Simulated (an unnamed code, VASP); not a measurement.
**Cross-check of Al31O48 (V_Al) between VASP and the unnamed code**

Wanted: the spread between two codes on one cell, functional and k mesh. The cell is taken from a series of runs on this material, whose earlier steps may have relaxed, scaled, displaced or heated it; both programs get it as it stands.

Program: the unnamed code. Level of theory: plane waves, with VASP 6.6.1 beside it; r2SCAN. Results are calculated unless marked as measured.

### Step 1. The starting structure

The cell holds 79 atoms: 31 Al and 48 O. Cell: a = 10.280 Å, b = 10.280 Å, c = 10.280 Å, α = 55.3°, β = 55.3°, γ = 55.3°. It derives from Al2O3 (Al2O3 (R-3c)). Nearest the centre at fractional (0.426, 0.426, 0.426): O45 at 2.02 Å, O43 at 2.02 Å, O60 at 2.03 Å, O44 at 2.11 Å, O58 at 2.11 Å, O41 at 2.12 Å, Al1 at 2.48 Å, Al14 at 2.69 Å. The cell carries charge −1.

Structure file:

```xyz
79
Lattice="4.7739 2.7562 8.6765 -4.7739 2.7562 8.6765 0.0000 -5.5124 8.6765" Properties=species:S:1:pos:R:3 pbc="T T T"
Al    0.0055   -0.0030    8.6076
Al    0.0057   -0.0031    1.9236
Al    0.0056   -0.0030    4.5816
Al    0.0139   -2.7635   12.7690
Al   -0.0075   -2.7734   15.4398
Al    0.0115   -2.7454    6.2732
Al   -0.0065   -2.7727    8.9048
Al   -2.3897    1.3695   12.7682
Al   -2.3870    1.3933   15.4394
Al   -2.3724    1.3632    6.2742
Al   -2.3868    1.3918    8.9054
Al   -2.3740   -1.3739   17.1137
Al   -2.3683   -1.3753   19.7533
Al   -2.2941   -1.3072   10.5924
Al   -2.3815   -1.3831   13.2713
Al    2.3922    1.3843   12.7687
Al    2.4111    1.3705   15.4398
Al    2.3776    1.3729    6.2740
Al    2.4099    1.3713    8.9052
Al    2.3822   -1.3786   17.1142
Al    2.3805   -1.3730   19.7537
Al    2.2845   -1.3427   10.5921
Al    2.3940   -1.3805   13.2706
Al    0.0084    2.7427   17.1145
Al    0.0038    2.7385   19.7538
Al    0.0259    2.6403   10.5921
Al    0.0038    2.7535   13.2706
Al    0.0056   -0.0036   21.4744
Al    0.0054   -0.0030   24.1152
Al    0.0056   -0.0032   14.9380
Al    0.0052   -0.0032   17.6222
O     0.9355   -1.3776    5.4160
O     1.6621    0.1179    7.5876
O    -1.6498   -0.1213    5.4162
O     0.7310    1.4894    5.4163
O    -0.7181   -1.4987    7.5875
O    -0.9279    1.3712    7.5878
O     0.9324   -4.1484    9.7529
O     1.6601   -2.6539   11.9309
O    -1.6591   -2.8723    9.7578
O     0.7716   -1.3444    9.6497
O    -0.7314   -4.2592   11.9300
O    -1.0221   -1.5142   11.9622
O    -1.5389    0.0042    9.6495
O    -0.7890    1.6421   11.9616
O    -4.0481    1.2669    9.7529
O    -1.6473    2.8726    9.7578
O    -3.1177   -0.1110   11.9308
O    -3.3120    2.7632   11.9296
O    -1.4660   -2.7659   14.1289
O    -0.7211   -1.2658   16.2692
O    -4.0399   -1.4939   14.1057
O    -1.6448    0.1185   14.0887
O    -3.1178   -2.8678   16.2733
O    -3.2916   -0.0286   16.2281
O     3.3222   -0.0100    9.7578
O     4.0600    1.4865   11.9300
O     0.7839    1.3308    9.6498
O     3.1319    2.8722    9.7534
O     1.8280   -0.1379   11.9619
O     1.4734    2.7552   11.9308
O     3.3192   -2.7611   14.1056
O     4.0483   -1.2759   16.2731
O     0.7252   -1.4933   14.0884
O     3.1335    0.1035   14.1288
O     1.6760   -2.8458   16.2282
O     1.4620   -0.0010   16.2690
O     0.9360    1.3651   14.0886
O     1.6321    2.8650   16.2281
O    -1.6509    2.6525   14.1287
O     0.7370    4.2457   14.1054
O    -0.7249    1.2573   16.2691
O    -0.9137    4.1341   16.2734
O     0.9265   -1.3917   18.4418
O     1.6450    0.1036   20.6081
O    -1.6577   -0.1069   18.4416
O     0.7473    1.4890   18.4414
O    -0.7219   -1.4767   20.6081
O    -0.9067    1.3629   20.6082
```

### Step 2. The unnamed code: single point, r2SCAN

The unnamed code runs on its default PAW (the set named soft_2) files.

With cell and atoms fixed, the geometry can't cause a difference; cores, projectors, grids and the points listed under the comparison can.

Input file input.yaml:

```yaml
crystal:
  checkpoint: "../qm1_M2.relax.run"
  host: checkpoint
total_charge: -1
basis:
  ecutwfc: 500
  xc_grid: 2
hamiltonian:
  xc: r2scan
kpoints:
  mp_grid: { grid: [1, 1, 1], shift: [0.25, 0.25, 0.25] }
magnetization:
  spin_polarized: true
  initial_magnetization: 2
  spin_locking: { lock_magnetization: hard }
scf:
  occupations: { method: fermi_dirac, width: 0.01 }
  max_iter: 60
output:
  forces: true
  eigenvalues: true
  charged_corrections:
    epsilon: [3.3, 3.3, 3.26]
    static_epsilon: [9.72, 9.72, 11.81]
    defect_position: [0.426048, 0.426048, 0.426048]
  eigenstates: { localisation: true }
  populations: true
  efg: {}
  band_densities: [{ bands: [v1, v1] }, { bands: [c1, c1] }]
  write_density: true
  write_potential: true
  volumetric_format: npy
checkpoint:
  write: "../qm1_M2.r2scan.run"
  compress: false
  write_wavefunctions: false
  write_every: 100000
```

Started as:

```
$ dft run input.yaml --threads 8 --pin off --max-ram 22609MiB --backend cpu --events-out ev --progress --plain --runs-dir out
```

Numbers of over 12 decimals in the logs are rounded to 6 here.

What it wrote:

```text
Warning: This run holds its total moment fixed (magnetization.spin_locking.lock_magnetization: hard) and mixes its density by anderson or broyden (scf.mixing.algorithm, typed or taken by auto). Slabs with a fixed moment have converged under broyden above another state at the same moment, at the default mixing steps and at smaller ones, and under scf.lower_state_search: standard, light or off a state that such a mixer [...]
crystal.checkpoint: the structure is that of <dir>, a `relax` run, at its step 8: its result, under pbesol at a charge of -1 e; 79 atoms read, 3 with a starting moment; this deck's functional is r2scan; this run starts in the magnetic order that was found there; no density is read with it (checkpoint.read); crystal.structure_sha256 for this input is
Engine: dft, aarch64-unknown-linux-gnu
Pseudopotentials: kind: paw
Pseudopotential: Al, paw, valence charge 3, recommended cutoff 500 eV (meta_gga), Al.paw
Pseudopotential: O, paw, valence charge 6, recommended cutoff 500 eV (meta_gga), O.paw
Functional definition: r2SCAN
  parameter k0 = 0.174
  parameter k1 = 0.065
  parameter a1 = 4.9479
  exchange = r2scan_x(k0 = k0, k1 = k1, a1 = a1)
  correlation = r2scan_c
Crystal: 79 atoms, lattice volume = 684.980 Å³
Basis set: ecut = 500 eV, 17407 PW (Γ), exchange–correlation on 150×150×150 points (8 copies of the dense FFT grid, shifted against one another)
Bands: 271, of which v1, the nominal top of the filled ones, is band 191 counted from 1 (190 counted from 0)
Symmetry: 1 space group operations
Space group: P1 (ITA 1), of the structure as read, at distance tolerance 8.8e-5 Å
Magnetic group: BNS 1.1 (UNI 1), of the structure as read, at distance tolerance 8.8e-5 Å
k-points: 1
Non-local potential: Al, projectors of the file, l = 0: 2, l = 1: 2, l = 2: 1
Non-local potential: O, projectors of the file, l = 0: 2, l = 1: 2, l = 2: 1
PAW form: soft (Blöchl's): semilocal exchange-correlation on the pseudo side does not see the compensation charge
PAW frozen core: Al, regenerated for the run's functional (the file was generated under x = pbe(κ = 0.804, μ = 0.219515), c = pbe(β = 0.066725))
PAW frozen core: O, regenerated for the run's functional (the file was generated under x = pbe(κ = 0.804, μ = 0.219515), c = pbe(β = 0.066725))
PAW one-centre angular grid: Al, 302 points (default); XC on 160 Gauss nodes
PAW one-centre angular grid: O, 302 points (default); XC on 160 Gauss nodes
Initial density: superposition of atomic densities (chi_scale 0.1, normalization cell, long waves kept (reshape's long-wave potential 0.13 eV rms))
Starting moments: Σ|m| = 2 μB on 3 of 79 sites
Initial wavefunctions: pseudopotential atomic-orbital guess
Functional: x = r2scan, c = r2scan; τ floored in thin density (d = 2e-4 eV/Å³)
SCF iter   1: F=—  HF=-44177.257886 eV  |F-HF|=—  |Δ(HF+E_count)|=         —  Δρ=6.25e-2 (↑6.13e-2 ↓6.25e-2)  dr2=1.01e2  dr2_τ=3.49e0  dr2_m=5.33e-1  M=2.000 μB ∫|m|=2.146 μB  β_m=1.20  ethr=3.10e-3  ⟨swp⟩=6.0  Hψ=2328  notcnv=0  defer=116
preconditioner: auto → Resta (q_TF=auto, 2.475 Å⁻¹)  ε∞=3.0  [insulator: Δε(μ)=0.530 eV  Ē_g=19.430 eV  σ=0.010 eV  W_gap=1.00  n_scr=174 (ndim 8)  ℏωp=27.7 eV  f_vac=0.000  D(μ)=0.00/eV (n_scr^D=0)  ε∞_Penn≈3.0]
spin=Collinear: Resta preconditioning applied to the charge; magnetization (m = ρ↑ − ρ↓) channel mixes plain (no charge-response kernel on spin).
SCF iter   2: F=—  HF=-44164.207005 eV  |F-HF|=—  |Δ(HF+E_count)|=    1.31e1  Δρ=3.25e-2 (↑3.25e-2 ↓3.22e-2)  dr2=2.88e1  dr2_τ=3.15e-1  dr2_m=4.48e-3  M=2.000 μB ∫|m|=2.253 μB  β_m=1.20  ethr=3.10e-3  ⟨swp⟩=3.0  Hψ=1026  notcnv=0  defer=143  κ⁻¹=1.0e0(r=1)
SCF iter   3: F=—  HF=-44163.877550 eV  |F-HF|=—  |Δ(HF+E_count)|=   3.29e-1  Δρ=2.65e-2 (↑1.72e-2 ↓2.65e-2)  dr2=7.94e0  dr2_τ=1.73e-1  dr2_m=6.51e-1  M=2.000 μB ∫|m|=2.358 μB  β_m=1.20  ethr=3.10e-3  ⟨swp⟩=4.5  Hψ=1438  notcnv=0  defer=140  κ⁻¹=1.2e-1(r=2)
SCF iter   4: F=—  HF=-44163.738580 eV  |F-HF|=—  |Δ(HF+E_count)|=   1.39e-1  Δρ=1.46e-2 (↑1.46e-2 ↓1.42e-2)  dr2=2.77e0  dr2_τ=7.30e-2  dr2_m=4.09e-2  M=2.000 μB ∫|m|=2.249 μB  β_m=1.20  ethr=2.08e-3  ⟨swp⟩=2.0  Hψ=424  notcnv=0  defer=140  κ⁻¹=4.0e-2(r=3)
SCF iter   5: F=—  HF=-44163.973332 eV  |F-HF|=—  |Δ(HF+E_count)|=   2.35e-1  Δρ=1.23e-2 (↑8.31e-3 ↓1.23e-2)  dr2=1.63e0  dr2_τ=4.54e-2  dr2_m=1.26e-1  M=2.000 μB ∫|m|=2.286 μB  β_m=1.20  ethr=7.24e-4  ⟨swp⟩=3.0  Hψ=536  notcnv=0  defer=140  κ⁻¹=7.4e-3(r=4)
[...]
--- Charged-cell corrections in eV (Makov–Payne, q = -1.000 e, ε = [3.300, 3.300, 3.260] of the electrons, [9.720, 9.720, 11.810] with the ions) ---
  F (periodic)     = -44163.884416  (uncorrected; the corrections below are reported, never added to it)
  E_corr1          = +0.716321  (monopole, q²α_M/2ε̄L, of the cell on which ε is isotropic)
  F Makov-Payne    = n/a  (the rows are of the electrons' constant alone; dft place-levels tells what screens the charge)
  no potential alignment in this run, which stands beside a crystal: run the host's input off dft write-host-input, and read the two finished runs by dft place-levels (neither reads a slab, a wire or a sheet, whose cell leaves a vacuum)
--- Band table (eV) ---
  k-point 0 ↑: bands = [... 187 lower, 6.8376, 6.8484, 7.1055, 7.2143, 7.2451, 14.3633, 15.8624, 16.9488, ... 76 higher]
  k-point 0 ↓: bands = [... 187 lower, 7.4312, 7.4402, 7.4654, 7.6627, 7.7142, 14.3898, 15.8879, 16.9635, ... 76 higher]
--- Löwdin populations: 79 sites ---
  site symbol       q [e]    m [muB]
     0     Al      1.6528    -0.0053
     1     Al      1.6551    -0.0011
     2     Al      1.6521    -0.0013
     3      O      6.8419     0.0004
     4      O      6.8406     0.0030
     5      O      6.8419     0.0004
     6      O      6.8419     0.0004
     7      O      6.8406     0.0030
     8      O      6.8406     0.0030
     9     Al      1.6467    -0.0109
    10     Al      1.6510    -0.0009
    11     Al      1.6568    -0.0009
    12     Al      1.6548    -0.0030
    13      O      6.8411     0.0013
    14      O      6.8420     0.0011
    15      O      6.8382     0.0076
    16      O      6.8356     0.0982
    17      O      6.8361     0.0146
    18      O      6.6693     0.4329
    19     Al      1.6466    -0.0108
    20     Al      1.6511    -0.0009
    21     Al      1.6569    -0.0009
    22     Al      1.6548    -0.0030
    23      O      6.8358     0.0978
[...]
71     Al      1.6505    -0.0015
    72     Al      1.6549    -0.0003
    73      O      6.8403     0.0022
    74      O      6.7987     0.1109
    75      O      6.8403     0.0022
    76      O      6.8403     0.0022
    77      O      6.7987     0.1110
    78      O      6.7987     0.1110
  spilling = 0.008209 (of n_electrons = 382.000000)
--- Band densities, each state counted as filled ---
  window                                       electrons  max residual (eV)  cut levels
  bands: [v1, v1]                    1.000000 + 1.000000             8.1e-5           0
  bands: [c1, c1]                    1.000000 + 1.000000             7.7e-5           0
```

Elapsed: 58 s, on 8 threads of Arm Neoverse V2, shared host; peak memory 3 GiB.

The column dr2 measures how far the density is from self-consistency, as an energy; F and HF (Harris–Foulkes) agree once it is small.

(Continued in part 2 of 2.)

[Lines on the potential files, build, host, timing and source positions are cut from VASP's logs without a mark.]

[Logs are printed without paths, hosts, clocks, repeated set-up lines and the standing remarks that a program may print on its own settings, such as how far it seeks lower states.]

[Hosts, paths, dates, database ids (printed as entryN), source tags and the programs' standing remarks are cut or masked in the printed files.]

[VASP runs that did not converge can be left out without a line of their own.]
